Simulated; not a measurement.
Runs of the program on HgS. The structure is cubic, space group Fm-3m (No. 225). The conventional cell has a = 5.582 Å, b = 5.582 Å, c = 5.582 Å, α = 90.00°, β = 90.00°, γ = 90.00°. Around Hg (site symmetry m-3m) lie 6 S at 2.79 Å. S (site symmetry m-3m) has 6 Hg at 2.79 Å as nearest neighbours. Measurements of this composition are mostly on another form, of space group No. 152.

```csv
task,level,potentials or basis,spin,cell,k mesh,cutoff (eV),smearing,basis error allowed,mesh quality,gap on the mesh (eV),pressure (GPa)
single point,PBEsol+D4,"all-electron LAPW, scalar-relativistic",off,volume scaled by 1.04,8 × 8 × 8,197,tetrahedron,0.001 eV/atom,not flagged,none,-8.2
relaxation of cell and atoms,PBE+D4,"all-electron LAPW, scalar-relativistic",off,relaxed,8 × 8 × 8,-,fermi-dirac 0.05 eV,0.001 eV/atom,not flagged,-,0.0
single point,PBE,"all-electron LAPW, scalar-relativistic",off,as given,4 × 4 × 4,172,fermi-dirac 0.06 eV,0.004 eV/atom,coarse,none,0.0
band structure,LDA,"all-electron LAPW, relativistic spinors","SOC, no magnetisation",as given,6 × 6 × 6,203,fermi-dirac 0.05 eV,0.001 eV/atom,coarse,-,(a)
band structure,PBEsol,"all-electron LAPW, scalar-relativistic",off,as given,8 × 8 × 8,202,fermi-dirac 0.05 eV,0.001 eV/atom,not flagged,-,-4.9
```

Task: Fill in the values left out.

Result: (a) -7.6.

Caveats: some runs use coarse meshes; the k mesh is thin for a metal, which can move the energy by tens of meV per atom (some runs); pairwise dispersion overbinds metals, which lowers pressure and volume (some runs); with tetrahedron occupations forces and stress needn't match the slope of the energy (some runs); spin-orbit coupling is left out, which moves the levels of the heavy elements (some runs).

A k mesh can miss the band edges, and rows without SOC leave out spin-orbit coupling on Hg.

A gap of «none» marks a metal or a gap under the smearing width.

Wall times with 2 atoms in the input: PBE single point, 1.8 s; PBEsol+D4 single point, 6.7 s; PBEsol band structure, 10 s; PBE+D4 cell relaxation, 17 s; LDA band structure with spin-orbit coupling, 64 s. They ran on one thread of Arm Neoverse V2. Launch command: `dft run input.yaml --threads 1 --pin off --max-ram 3072MiB --backend cpu --events-out ev --progress --plain --runs-dir out`. The times give a sense of scale, and aren't a controlled comparison. The hosts were shared, so the times are rough. The program was a development build.
